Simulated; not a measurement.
⁴⁷Ti nuclear quadrupole resonance in Ti6O

Cell: a Materials Project structure (computed, not necessarily an observed phase), taken as it stands.

Space group P-31c (No. 163); a = 5.1053, c = 9.4549 Å, γ = 120.00°.

```csv
site,Wyckoff,site symmetry,x,y,z
Ti,12i,1,0.6682,0.6638,0.3812
O,2d,3.2,0.6667,0.3333,0.2500
```

One atom of each set is listed.

All values are calculated (DFT, PBE, plane waves and PAW (field gradients read without the response of the frozen cores, which leaves them typically 4 to 6 % off), scalar-relativistic, 420 eV cutoff, Γ-centred 8×8×4 k-points, Fermi–Dirac smearing 0.05 eV), not measured.

⁴⁷Ti: I = 5/2, Q = 302.0 mb (year-2017 value). Static lattice, zero field.

Task: Predict the zero-field ⁴⁷Ti lines of each site.

Result: For I = 5/2 and η = 0 the lines are 3|C_Q|/20 and twice that; η pulls their ratio below 2.

| site | atoms | V_zz (10²¹ V/m²) | C_Q (MHz) | η | line frequencies (MHz) |
| --- | --- | --- | --- | --- | --- |
| Ti | 12 | -2.34 | -17.1 | 0.45 | 3.08, 4.93 |

Task: And for 49Ti (I = 7/2, Q = 247.0 mb) on Ti?

Result: C_Q scales with Q to -14.0 MHz, with lines at 1.56, 1.86, 2.93, 3.41 MHz.

The run finds no gap above 0.1 eV (a metal, or nearly one), so the gradients can move by 10 % or more with the k-mesh. Semilocal functionals can leave a metal where correlation in the d or f shell opens a gap in the real compound, and that would change the values at and beside Ti.

Hardware: 1 thread of Intel Xeon Platinum 8259CL CPU @ 2.50GHz (Skylake/Cascade Lake) (x86_64; 16 cores open to the job, memory cap 3.0 GiB, no GPU), a shared host with a load of 0.7 a core. Wall time 61 s, CPU time 61 s, peak memory 0.83 GiB.
